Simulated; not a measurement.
## GaN: the effect of functional

The system is GaN.

```xyz
4
Lattice="3.2218 0.0000 0.0000 -1.6109 2.7902 0.0000 0.0000 0.0000 5.2340" Properties=species:S:1:pos:R:3 pbc="T T T"
Ga    1.6109    0.9301    2.6170
Ga    0.0000    1.8601    0.0000
N     1.6109    0.9301    4.5797
N     0.0000    1.8601    1.9627
```

The cell isn't the ideal one: volume scaled by 1.04.

Alike in all runs:

| Property | Result |
| --- | --- |
| Program | unnamed code |
| Task | single point |
| Potentials or basis | all-electron LAPW, scalar-relativistic |
| Basis error allowed | 0.002 eV/atom |
| k mesh | 10 × 10 × 5 |
| Occupations | fermi-dirac, width 0.05 eV |
| Spin | no spin polarisation |

Q: One run gave: gap on the mesh 1.66 eV; pressure -5.9 GPa; largest force 0.12 eV/Å. Which functional did it use?
A. r2SCAN
B. LDA
C. PBEsol

A: C.

```csv
functional,cutoff,gap on the mesh (eV),pressure (GPa),largest force (eV/Å)
LDA,385 eV (chosen from the basis error),1.71,-10.8,0.12
PBEsol,384 eV (chosen from the basis error),1.66,-5.9,0.12
r2SCAN,384 eV (chosen from the basis error),2.13,-6.1,0.13
```

Wall time of the runs with 4 atoms in the input: LDA single point, 21 s; PBEsol single point, 23 s; r2SCAN single point, 27 s. They ran on 2 threads of Arm Neoverse V2. Each time covers all that its run computed. The hosts were shared, and the program was a development build.
